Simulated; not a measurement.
# Al2O3: the cost of one run

Computed with an electronic-structure code (DFT PBE+D3(BJ), scalar-relativistic, plane waves, PAW, unless a step's input says otherwise).

11 further runs of the same task are left out: 11 set aside as unsound or not needed.

**1. Starting point**

It takes space group P-6m2 (No. 187, hexagonal). Conventional cell: a = 2.867 Å, b = 2.867 Å, c = 7.296 Å, α = 90.00°, β = 90.00°, γ = 120.00°. Al (site symmetry 3m) is surrounded by 6 O at 1.79 to 2.16 Å. O (site symmetry 3m) has 3 Al at 1.79 Å as nearest neighbours. O (site symmetry -6m2) has 6 Al at 2.16 Å as nearest neighbours.

Coordinates:

```cif
data_structure
_symmetry_space_group_name_H-M 'P 1'
_symmetry_Int_Tables_number 1
_cell_length_a 2.8672
_cell_length_b 2.8672
_cell_length_c 7.2958
_cell_angle_alpha 90.000
_cell_angle_beta 90.000
_cell_angle_gamma 120.000
_cell_volume 51.94
loop_
_atom_site_label
_atom_site_type_symbol
_atom_site_fract_x
_atom_site_fract_y
_atom_site_fract_z
_atom_site_occupancy
Al1 Al 0.00000 0.00000 0.19076 1
Al2 Al 0.00000 0.00000 0.80924 1
O1 O 0.33333 0.66667 0.28412 1
O2 O 0.66667 0.33333 0.00000 1
O3 O 0.33333 0.66667 0.71588 1
```

It goes back to an entry of the Materials Project, which need not be the stable form.

It is the result of an earlier relaxation at this level (volume 10.39 Å³/atom; gap on the mesh: 4.58 eV).

**2. Plan of the line**

The energy is mapped over a normal mode and a strain (zone-centre modes of the cell shown) (x along [1 0 0], y along [1 2 0], z along [0 0 1] of the conventional cell).

- amplitude of mode 1 (21i cm⁻¹), largest displacement in the unstrained cell: 11 values from −0.234 to 0.234 Å
- normal strain along x: 7 values from −7.00 to 7.00 %

Nothing else is relaxed (the pattern is fixed in fractional coordinates). Energies count from the relaxed high-symmetry cell. Points are written as (first, second).

The modes come from a phonon run on the reference cell, made beforehand.

The patterns, per unit of each coordinate (Å):

```csv
atom,x1,y1,z1
Al1,1.000,0.000,0.000
Al2,-1.000,0.000,0.000
O3,0.916,0.000,0.000
O4,0.000,0.000,0.000
O5,-0.916,0.000,0.000
```

**3. Grid point (−0.140 Å, −7.00 %)**

File input.yaml:

```yaml
crystal:
  lattice:
    - [2.6665387579, 0.0, 0.0]
    - [-1.3332693789, 2.4831078543, 0.0]
    - [0.0, 0.0, 7.295768275]
  atoms:
    - { symbol: Al, position: [-0.0489668487, 0.0, 0.1907631348] }
    - { symbol: Al, position: [0.0489668487, 0.0, 0.8092368652] }
    - { symbol: O, position: [0.2884957894, 0.6666666667, 0.2841164479] }
    - { symbol: O, position: [0.6666666667, 0.3333333333, 0.0] }
    - { symbol: O, position: [0.3781708773, 0.6666666667, 0.7158835521] }
basis:
  ecutwfc: 520.0
kpoints:
  mp_grid: { grid: [9, 9, 4] }
hamiltonian:
  xc: pbe
  dispersion: d3bj
scf:
  occupations: { method: gaussian, width: 0.05 }
output:
  forces: true
  stress: true
  eigenvalues: true
```

Launch:

```
dft run input.yaml --threads 1 --pin off --max-ram 2048MiB --backend cpu --events-out ev --progress --plain --runs-dir out
```

**Question.** How long does this run take on 1 thread of Arm Neoverse V2, shared host, and how much memory does it need?

About 8.6 s, with a peak of 0.38 GiB.
